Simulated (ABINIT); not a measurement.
TaRu:

```xyz
2
Lattice="1.6541 -2.3416 0.0000 1.6541 2.3416 0.0000 0.0000 0.0000 4.1624" Properties=species:S:1:pos:R:3 pbc="T T T"
Ta    1.6541    0.0000    2.0812
Ru    0.0000    0.0000    0.0000
```

The cell comes from a database or a generator and needn't be the stable form of this composition.

Base run:

```yaml
Program: ABINIT 10.8.3 (patched build)
Functional: RPBE
Potentials_or_basis: JTH PAW PBE v2.0
Cutoff: 626 eV
k_mesh: 10 × 10 × 7
Occupations: fermi-dirac, width 0.05 eV
Spin: no spin polarisation
```

Its results: band gap on the k mesh none (metal or under the smearing width); pressure 2.7 GPa.

Q: After a change of settings the same cell gave: band gap on the k mesh none (metal or under the smearing width); pressure 8.5 GPa. Which change was it?
A. functional from RPBE to AM05
B. functional from RPBE to revPBE
C. functional from RPBE to BLYP
D. functional from RPBE to PW91

A: C.

Caveats: the PAW data sets were made with another functional, which shifts forces and pressure a little.

Runs at the PBE level aren't shown here.

Time and hardware: 10 timed runs behind this (inputs of 2 atoms) needed 1.7 to 6.7 min of wall time each (median 1.8 min), on one thread of Arm Neoverse V1. The hosts were shared, so the times are rough.
